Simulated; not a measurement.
Orbital-resolved density of states of KGdS2

```yaml
crystal:
  lattice:
    - [2.03575, 1.17534, 7.30033]
    - [-2.03575, 1.17534, 7.30033]
    - [0.00000, -2.35068, 7.30033]
  atoms:
    - { symbol: K, position: [0.00000, 0.00000, 0.00000] }
    - { symbol: Gd, position: [0.50000, 0.50000, 0.50000] }
    - { symbol: S, position: [0.23501, 0.23501, 0.23501] }
    - { symbol: S, position: [0.76499, 0.76499, 0.76499] }
```

Atom numbers follow the list: K1, Gd2, S3, S4.

The structure is an experimental refinement, used without relaxation.

Where the f shell is localised, expect the real compound to differ from this run without U.

The magnetic state is the one reached from the start moments; no search over orders was made, so it needn't be the ground state.

Spin–orbit coupling is left out, though it moves levels of the heavy atoms by tenths of an eV or more.

These are results of DFT, PBE, all-electron LAPW, scalar-relativistic, not measurements.

Settings: a Γ-centred 12×12×12 k mesh, Fermi–Dirac smearing of 0.03 eV, basis error target 1 meV/atom, spin-polarised from start moments Gd2 7 μB, ending with a cell moment of 7.00 μB.

States per eV for one atom of each kind, in 0.4 eV bins named by their centres, from the valence-band top, projected on a minimal set of Löwdin-orthogonalised atomic shells; orbitals are real harmonics on the Cartesian axes, equal curves share a column, and empty bins are left out, as is all above 5.2 eV, near the top of the computed bands.

Gd2 4f:

```
# E all all_up all_dn fz3_up fz3_dn fxz2_up=fyz2_up fxz2_dn=fyz2_dn fz(x2-y2)_up=fxyz_up fz(x2-y2)_dn=fxyz_dn fx(x2-3y2)_up fx(x2-3y2)_dn fy(3x2-y2)_up fy(3x2-y2)_dn
-10.7 0.01 0.01 0.00 0.00 0.00 0.00 0.00 0.00 0.00 0.00 0.00 0.00 0.00
-3.5 17.07 17.07 0.00 2.47 0.00 2.45 0.00 2.41 0.00 2.43 0.00 2.45 0.00
-3.1 0.02 0.02 0.00 0.00 0.00 0.00 0.00 0.01 0.00 0.01 0.00 0.00 0.00
-2.7 0.11 0.10 0.00 0.00 0.00 0.02 0.00 0.02 0.00 0.02 0.00 0.00 0.00
-2.3 0.05 0.05 0.01 0.00 0.00 0.01 0.00 0.01 0.00 0.00 0.00 0.01 0.00
-1.9 0.04 0.03 0.01 0.00 0.00 0.00 0.00 0.00 0.00 0.01 0.00 0.00 0.00
-1.5 0.09 0.06 0.04 0.00 0.00 0.01 0.01 0.01 0.01 0.01 0.01 0.00 0.00
-1.1 0.12 0.04 0.08 0.00 0.01 0.00 0.01 0.01 0.02 0.00 0.01 0.01 0.01
-0.7 0.22 0.07 0.15 0.01 0.03 0.01 0.01 0.01 0.03 0.01 0.01 0.02 0.04
-0.3 0.04 0.03 0.01 0.01 0.00 0.00 0.00 0.01 0.00 0.00 0.00 0.01 0.00
1.7 11.00 0.00 11.00 0.00 1.87 0.00 1.87 0.00 1.48 0.00 1.27 0.00 1.15
2.1 5.89 0.00 5.89 0.00 0.55 0.00 0.57 0.00 0.90 0.00 1.15 0.00 1.25
2.9 0.02 0.00 0.02 0.00 0.00 0.00 0.00 0.00 0.00 0.00 0.01 0.00 0.00
3.3 0.04 0.00 0.04 0.00 0.00 0.00 0.00 0.00 0.00 0.00 0.01 0.00 0.00
3.7 0.04 0.00 0.04 0.00 0.00 0.00 0.00 0.00 0.01 0.00 0.01 0.00 0.01
4.1 0.02 0.00 0.02 0.00 0.00 0.00 0.00 0.00 0.00 0.00 0.01 0.00 0.00
4.5 0.02 0.00 0.02 0.00 0.00 0.00 0.00 0.00 0.01 0.00 0.00 0.00 0.00
4.9 0.02 0.00 0.02 0.00 0.00 0.00 0.00 0.00 0.01 0.00 0.00 0.00 0.00
```

Gd2 5d:

```
# E all all_up all_dn dz2_up dz2_dn dxz_up=dyz_up dxz_dn=dyz_dn dx2-y2_up=dxy_up dx2-y2_dn=dxy_dn
-12.7 0.05 0.03 0.03 0.00 0.00 0.01 0.01 0.00 0.00
-11.1 0.06 0.04 0.02 0.00 0.00 0.01 0.00 0.01 0.00
-10.7 0.68 0.34 0.34 0.00 0.00 0.10 0.10 0.07 0.07
-10.3 0.01 0.00 0.01 0.00 0.00 0.00 0.00 0.00 0.00
-3.5 0.03 0.03 0.00 0.01 0.00 0.01 0.00 0.01 0.00
-3.1 0.09 0.06 0.02 0.01 0.00 0.01 0.00 0.02 0.01
-2.7 0.47 0.25 0.22 0.07 0.05 0.04 0.04 0.05 0.05
-2.3 0.52 0.32 0.20 0.04 0.05 0.05 0.02 0.09 0.05
-1.9 0.71 0.38 0.33 0.03 0.02 0.08 0.07 0.10 0.09
-1.5 1.40 0.68 0.73 0.15 0.13 0.17 0.17 0.09 0.12
-1.1 0.23 0.11 0.12 0.02 0.02 0.04 0.04 0.01 0.01
-0.7 0.17 0.10 0.07 0.01 0.00 0.03 0.02 0.02 0.01
-0.3 0.03 0.03 0.00 0.00 0.00 0.01 0.00 0.00 0.00
1.7 0.11 0.00 0.11 0.00 0.03 0.00 0.02 0.00 0.02
2.1 0.18 0.09 0.08 0.04 0.03 0.01 0.02 0.01 0.01
2.5 0.52 0.47 0.05 0.19 0.02 0.07 0.01 0.07 0.01
2.9 1.09 0.78 0.31 0.27 0.13 0.13 0.05 0.13 0.05
3.3 1.35 0.81 0.53 0.30 0.19 0.13 0.08 0.12 0.09
3.7 1.39 0.68 0.71 0.24 0.24 0.08 0.11 0.14 0.12
4.1 1.49 0.82 0.67 0.28 0.28 0.08 0.09 0.19 0.11
4.5 1.65 1.03 0.62 0.31 0.21 0.10 0.07 0.27 0.13
4.9 2.21 1.45 0.76 0.30 0.22 0.10 0.09 0.47 0.18
```

K1 3p:

```
# E all all_up all_dn pz_up pz_dn px_up=py_up px_dn=py_dn
-12.7 12.68 6.34 6.34 2.10 2.11 2.12 2.12
-12.3 1.72 0.86 0.87 0.26 0.25 0.30 0.31
-11.1 0.10 0.06 0.04 0.04 0.03 0.01 0.01
-10.7 0.32 0.17 0.15 0.07 0.07 0.05 0.04
-10.3 0.03 0.01 0.03 0.00 0.01 0.00 0.01
-2.7 0.01 0.01 0.01 0.00 0.00 0.00 0.00
-2.3 0.01 0.01 0.01 0.00 0.00 0.00 0.00
-1.9 0.02 0.01 0.01 0.01 0.01 0.00 0.00
-1.5 0.03 0.01 0.02 0.00 0.01 0.01 0.01
-1.1 0.01 0.00 0.01 0.00 0.00 0.00 0.00
-0.7 0.01 0.01 0.01 0.00 0.00 0.00 0.00
```

S3 3p:

```
# E all all_up all_dn pz_up pz_dn px_up=py_up px_dn=py_dn
-12.7 0.04 0.02 0.02 0.01 0.01 0.01 0.01
-3.5 0.17 0.17 0.00 0.05 0.00 0.06 0.00
-3.1 0.15 0.10 0.05 0.02 0.01 0.04 0.02
-2.7 1.06 0.54 0.52 0.20 0.15 0.17 0.18
-2.3 1.36 0.78 0.57 0.27 0.24 0.26 0.17
-1.9 1.64 0.73 0.91 0.15 0.22 0.29 0.34
-1.5 3.27 1.48 1.79 0.64 0.73 0.42 0.53
-1.1 1.68 0.65 1.02 0.15 0.26 0.25 0.38
-0.7 2.26 1.11 1.15 0.37 0.41 0.37 0.37
-0.3 0.51 0.48 0.03 0.19 0.00 0.14 0.01
0.1 0.01 0.01 0.00 0.00 0.00 0.00 0.00
1.7 0.01 0.00 0.01 0.00 0.01 0.00 0.00
2.1 0.11 0.01 0.10 0.00 0.04 0.00 0.03
2.5 0.04 0.04 0.00 0.02 0.00 0.01 0.00
2.9 0.08 0.06 0.02 0.03 0.01 0.01 0.00
3.3 0.08 0.04 0.04 0.02 0.02 0.01 0.01
3.7 0.09 0.05 0.04 0.02 0.02 0.01 0.01
4.1 0.10 0.07 0.03 0.03 0.02 0.02 0.01
4.5 0.11 0.07 0.05 0.02 0.02 0.02 0.01
4.9 0.12 0.06 0.06 0.01 0.02 0.02 0.02
```

K1 4s:

```
# E all all_up all_dn
-12.7 0.05 0.02 0.02
-11.5 0.01 0.01 0.00
-11.1 0.08 0.04 0.04
-10.7 0.12 0.06 0.06
-3.5 0.01 0.01 0.00
-3.1 0.01 0.01 0.00
-2.7 0.07 0.03 0.03
-2.3 0.12 0.07 0.06
-1.9 0.08 0.02 0.05
-1.5 0.03 0.02 0.02
-1.1 0.03 0.01 0.02
-0.7 0.03 0.02 0.01
-0.3 0.01 0.01 0.00
1.7 0.01 0.00 0.01
2.1 0.01 0.01 0.01
2.5 0.02 0.02 0.00
2.9 0.05 0.03 0.02
3.3 0.04 0.01 0.03
3.7 0.08 0.04 0.04
4.1 0.15 0.08 0.07
4.5 0.27 0.15 0.12
4.9 0.34 0.17 0.17
```

Gd2 6s:

```
# E all all_up all_dn
-12.7 0.05 0.03 0.03
-11.5 0.01 0.01 0.01
-11.1 0.21 0.12 0.09
-10.7 0.18 0.08 0.10
-3.5 0.03 0.03 0.00
-3.1 0.05 0.03 0.01
-2.7 0.29 0.14 0.14
-2.3 0.15 0.06 0.09
-1.9 0.04 0.02 0.02
-1.5 0.04 0.02 0.02
-1.1 0.02 0.01 0.01
-0.7 0.01 0.01 0.00
2.1 0.01 0.00 0.00
2.5 0.02 0.02 0.00
2.9 0.04 0.02 0.01
3.3 0.03 0.01 0.02
3.7 0.04 0.03 0.02
4.1 0.04 0.02 0.03
4.5 0.06 0.03 0.02
4.9 0.06 0.04 0.02
```

S3 3s:

```
# E all all_up all_dn
-12.7 0.16 0.09 0.08
-11.5 0.03 0.02 0.01
-11.1 0.54 0.32 0.22
-10.7 3.16 1.62 1.54
-10.3 0.26 0.03 0.23
-2.7 0.02 0.01 0.01
-2.3 0.02 0.01 0.01
-1.9 0.01 0.00 0.00
-1.5 0.03 0.01 0.01
-1.1 0.01 0.01 0.01
-0.7 0.01 0.00 0.00
3.7 0.01 0.00 0.00
4.1 0.02 0.01 0.01
4.5 0.05 0.03 0.02
4.9 0.07 0.03 0.03
```

The run behind this (4 atoms in its input) took 6.3 min of wall time on one thread (processor not recorded). The program was a development build.
